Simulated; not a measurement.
The structure is an experimental refinement, used without relaxation.

An input for BaSn₂ and the output that it gave: DFT, PBE, all-electron LAPW, scalar-relativistic.

```yaml
crystal:
  lattice:
    - [4.6519999227, 0.0, 0.0]
    - [-2.3259999614, 4.0287501115, 0.0]
    - [0.0, 0.0, 5.546]
  atoms:
    - { symbol: Ba, position: [0.0, 0.0, 0.5] }
    - { symbol: Sn, position: [0.6666666667, 0.3333333333, 0.89694] }
    - { symbol: Sn, position: [0.3333333333, 0.6666666667, 0.10306] }
kpoints:
  mp_grid: { grid: [8, 8, 6] }
  band_path:
    path:
      - [0.0, 0.0, 0.0]
      - [0.5, 0.0, 0.0]
      - [0.3333333333, 0.3333333333, 0.0]
      - [0.0, 0.0, 0.0]
      - [0.0, 0.0, 0.5]
      - [0.5, 0.0, 0.5]
      - [0.3333333333, 0.3333333333, 0.5]
      - [0.0, 0.0, 0.5]
      - [0.5, 0.0, 0.5]
    npoints: 8
scf:
  occupations: { method: fermi_dirac, width: 0.05 }
hamiltonian:
  xc: pbe
  pseudopotentials: { kind: all_electron, lapw: { basis_error: 0.001 } }
output:
  forces: true
  stress: true
  eigenvalues: true
  populations: true
  dos: { projected: true, de: 0.2, e_range: [-14, 8] }
```

Output:

```
Ba: projections on atomic orbitals take those of the free atom 1s2 2s2 2p6 3s2 3p6 3d10 4s2 4p6 4d10 5s2 5p6 6s2, of charge +0.00 (hamiltonian.pseudopotentials.projection_atoms)
Sn: projections on atomic orbitals take those of the free atom 1s2 2s2 2p6 3s2 3p6 3d10 4s2 4p6 4d10 5s2 5p2, of charge +0.00 (hamiltonian.pseudopotentials.projection_atoms)
LAPW: plane waves up to 7.793 Å⁻¹, error target 1.0e-3 eV per atom; small_component_spin mean_spin; Sn in spheres of 1.459 Å, 22 of its electrons in bands, Dirac shells []; Ba in spheres of 1.459 Å, 28 of its electrons in bands, Dirac shells []
Engine: dft
Pseudopotentials: kind: all_electron
Pseudopotential: Ba, LAPW, valence charge 28, Koelling and Harmon's equation, gaussian nucleus
Pseudopotential: Sn, LAPW, valence charge 22, Koelling and Harmon's equation, gaussian nucleus
Functional definition: PBE
  parameter kappa = 0.804
  parameter beta = 0.06672455060314922
  exchange = pbe_x(kappa = kappa, mu = beta*pi^2/3)
  correlation = pbe_c(beta = beta)
Crystal: 3 atoms, lattice volume = 103.942 Å³
Basis set: ecut = 231.4021518696515 eV, 805 PW (Γ), exchange–correlation at level 2
Bands: 44, of which v1, the nominal top of the filled ones, is band 36 counted from 1 (35 counted from 0)
Symmetry: 12 space group operations
Space group: P-3m1 (ITA 164), of the structure as read, at distance tolerance 4.7e-5 Å
k-points: 50 of 384
Non-local potential: Ba, projectors of the file, none
Non-local potential: Sn, projectors of the file, none
Initial density: superposition of atomic densities (chi_scale 0.1, normalization cell, long waves kept (reshape's long-wave potential 0.01 eV rms))
Initial wavefunctions: plane waves of lowest kinetic energy (no species holds an atomic orbital)
Functional: x = pbe(κ = 0.804, μ = 0.2195149727645171), c = pbe(β = 0.06672455060314922)
iter 1 solved again at ethr=3.93e-4 eV; its pass at ethr=1.00e-1 eV (dr2=2.83e-1 eV) is discarded
SCF iter   1: F=—  HF=-557552.986010 eV  |F-HF|=—  |Δ(HF+E_count)|=         —  Δρ=1.30e-2  dr2=2.83e-1  ethr=3.93e-4  ⟨swp⟩=2.8  Hψ=14193  notcnv=0
preconditioner: auto → Kerker (q_TF=auto, 2.566 Å⁻¹)  [metal: Δε(μ)=0.069 eV  Ē_g=18.289 eV  σ=0.050 eV  W_gap=0.31  n_scr=22 (ndim 8)  ℏωp=21.9 eV  f_vac=0.000  D(μ)=0.29/eV (n_scr^D=0)]
SCF iter   2: F=—  HF=-557552.930716 eV  |F-HF|=—  |Δ(HF+E_count)|=   5.53e-2  Δρ=9.11e-3  dr2=1.57e-1  ethr=3.93e-4  ⟨swp⟩=2.0  Hψ=6852  notcnv=0
SCF iter   3: F=—  HF=-557552.923607 eV  |F-HF|=—  |Δ(HF+E_count)|=   7.11e-3  Δρ=5.21e-3  dr2=5.88e-2  ethr=2.17e-4  ⟨swp⟩=2.0  Hψ=6569  notcnv=0
SCF iter   4: F=—  HF=-557552.921995 eV  |F-HF|=—  |Δ(HF+E_count)|=   1.61e-3  Δρ=1.89e-3  dr2=9.45e-3  ethr=8.17e-5  ⟨swp⟩=2.0  Hψ=6828  notcnv=0
iter 5 solved again at ethr=7.95e-7 eV; its pass at ethr=1.31e-5 eV (dr2=5.72e-4 eV) is discarded
SCF iter   5: F=—  HF=-557552.921384 eV  |F-HF|=—  |Δ(HF+E_count)|=         —  Δρ=6.90e-4  dr2=5.69e-4  ethr=7.95e-7  ⟨swp⟩=2.0  Hψ=10978  notcnv=0
the basis was enlarged: its passes take 125.3 KiB over the memory plan, 1 of 1 planned eigensolver slots
SCF iter   6: F=—  HF=-557552.921455 eV  |F-HF|=—  |Δ(HF+E_count)|=   7.08e-5  Δρ=2.90e-4  dr2=1.46e-4  ethr=7.91e-7  ⟨swp⟩=3.0  Hψ=6600  notcnv=0
SCF iter   7: F=—  HF=-557552.921493 eV  |F-HF|=—  |Δ(HF+E_count)|=   3.76e-5  Δρ=1.46e-4  dr2=3.57e-5  ethr=2.03e-7  ⟨swp⟩=3.0  Hψ=6602  notcnv=0
SCF iter   8: F=—  HF=-557552.921515 eV  |F-HF|=—  |Δ(HF+E_count)|=   2.25e-5  Δρ=3.09e-5  dr2=2.01e-6  ethr=4.96e-8  ⟨swp⟩=3.0  Hψ=6734  notcnv=0
SCF iter   9: F=—  HF=-557552.921516 eV  |F-HF|=—  |Δ(HF+E_count)|=   3.35e-7  Δρ=1.42e-5  dr2=5.24e-7  ethr=2.79e-9  ⟨swp⟩=3.0  Hψ=6639  notcnv=0
SCF iter  10: F=—  HF=-557552.921516 eV  |F-HF|=—  |Δ(HF+E_count)|=   8.21e-8  Δρ=6.03e-6  dr2=1.30e-7  ethr=7.28e-10  ⟨swp⟩=3.0  Hψ=6602  notcnv=0
SCF iter  11: F=-557552.921516 eV  HF=-557552.921516 eV  |F-HF|=1.85e-8  |Δ(HF+E_count)|=   2.35e-8  Δρ=2.59e-6  dr2=2.49e-8  ethr=1.81e-10  ⟨swp⟩=3.0  Hψ=6618  notcnv=0
SCF 1 converged in 11 iterations: F = -557552.921516 eV  dr2 = 2.49e-8
NSCF: frozen V_eff on 65 k-points
SCF converged after 11 iterations
Free energy (F): -557552.921516 eV
Harris-Foulkes:  -557552.921516 eV  (|F-HF|=1.85e-8)
Internal energy: -557552.918733 eV  (E = F + TS)
E sigma→0 (E₀):  -557552.920124 eV
Entropy (-TS):   -0.002782 eV (-0.927 meV/atom)
Fermi energy:    12.086231 eV
--- Per-component energies (eV) ---
  E_band       = -3655.128187
  E_kinetic    = 589448.114072
  E_xc         = -14390.563694
  E_electrostatic = -1132610.469111  (all electrons and nuclei)
  E_smearing   = -0.002782  (= −TS)
  E_closure    = 0.000000  (closes the sum)
  E_atoms      = -557541.620762  (free atoms, spherical and without spin; not in F)
  Σ components = -557552.921516   (vs F -557552.921516, Δ=0.00e0)
  Basis errors (estimates in eV, not in F): energy 3.6e-4 per atom: plane waves 3.2e-4 (1.8e-4 summed), levels above the bands 4.0e-40, relativity 3.5e-8, radial functions 4.0e-5, core shells 1.4e-8; eigenvalues (radial functions only) 8.3e-6; not estimated: angular momenta, meshes, grids; target (lapw.basis_error) 1.0e-3; muffin-tin radii Sn 1.459 Å, Ba 1.459 Å
--- Forces (eV/Å), atoms counted from 1 ---
  atom   1  Ba    -0.00000000     0.00000000     0.00000000
  atom   2  Sn    -0.00000000    -0.00000000    -0.09449765
  atom   3  Sn     0.00000000     0.00000000     0.09449765
  max |Σ_I F_I| component: 6.94e-18 eV/Å
--- Stress (GPa, compression-positive) ---
        2.313883       0.000000      -0.000000
        0.000000       2.313883       0.000000
       -0.000000       0.000000       1.347579
  P = ⅓ Tr σ = 1.9918 GPa (19.918 kbar)
--- Band table (eV; the first three rows and the last of 50) ---
  k-point 0: bands = ["-226.2799", "-163.4032", "-163.3966", "-163.3966", "-117.4273", "-117.4261", "-73.2222", "-73.2222", "-73.2138", "-73.2138", "-73.1885", "-73.1864", "-72.1820", "-72.1791", "-72.1791", "-72.1708", "-72.1708", "-16.3453", "-9.6369", "-9.6369", "-9.5283", "-9.5283", "-9.4302", "-9.3969", "-9.3400", "-9.3400", "-9.2987", "-9.2987", "-1.7299", "-1.4519", "-1.4519", "2.1614", "8.0726", "10.5938", "10.7094", "10.7094", "12.3493", "14.0468", "14.0468", "14.7063", "14.8874", "14.8874", "15.4014", "15.4014"]
  k-point 1: bands = ["-226.2799", "-163.4032", "-163.3966", "-163.3966", "-117.4273", "-117.4261", "-73.2222", "-73.2222", "-73.2138", "-73.2138", "-73.1885", "-73.1864", "-72.1820", "-72.1791", "-72.1791", "-72.1708", "-72.1708", "-16.3450", "-9.6372", "-9.6372", "-9.5285", "-9.5285", "-9.4302", "-9.3967", "-9.3398", "-9.3398", "-9.2984", "-9.2984", "-1.7679", "-1.4510", "-1.4510", "2.2884", "7.6998", "10.8064", "10.8064", "10.9000", "12.4861", "13.4700", "13.4700", "14.7061", "14.7061", "14.7886", "16.0093", "16.0093"]
  k-point 2: bands = ["-226.2799", "-163.4032", "-163.3966", "-163.3966", "-117.4273", "-117.4261", "-73.2222", "-73.2222", "-73.2138", "-73.2138", "-73.1885", "-73.1864", "-72.1820", "-72.1791", "-72.1791", "-72.1708", "-72.1708", "-16.3444", "-9.6379", "-9.6379", "-9.5287", "-9.5287", "-9.4301", "-9.3962", "-9.3396", "-9.3396", "-9.2978", "-9.2978", "-1.8399", "-1.4492", "-1.4492", "2.5607", "7.0776", "11.0578", "11.0578", "11.3842", "12.7767", "12.7767", "12.8783", "14.1954", "14.1954", "14.3644", "16.9823", "17.3088"]
  k-point 49: bands = ["-226.2799", "-163.4032", "-163.3966", "-163.3966", "-117.4267", "-117.4266", "-73.2229", "-73.2190", "-73.2176", "-73.2131", "-73.1873", "-73.1870", "-72.1820", "-72.1791", "-72.1791", "-72.1708", "-72.1708", "-16.3250", "-9.6612", "-9.5460", "-9.5194", "-9.4716", "-9.4443", "-9.4275", "-9.4145", "-9.3357", "-9.3253", "-9.2768", "-1.7089", "-1.6846", "-1.6169", "4.1538", "4.8727", "9.0278", "10.1087", "10.1859", "13.4471", "13.9967", "14.4989", "15.2628", "15.8527", "16.0475", "16.8147", "17.8904"]
--- Löwdin populations: 3 sites ---
  site symbol       q [e]
     0     Ba     54.3169
     1     Sn     50.6561
     2     Sn     50.6561
  spilling = 0.002378 (of n_electrons = 156.000000)
```

Time and hardware: the run behind this (3 atoms in its input) needed 47 s of wall time on one thread (processor not recorded). The program was a development build.
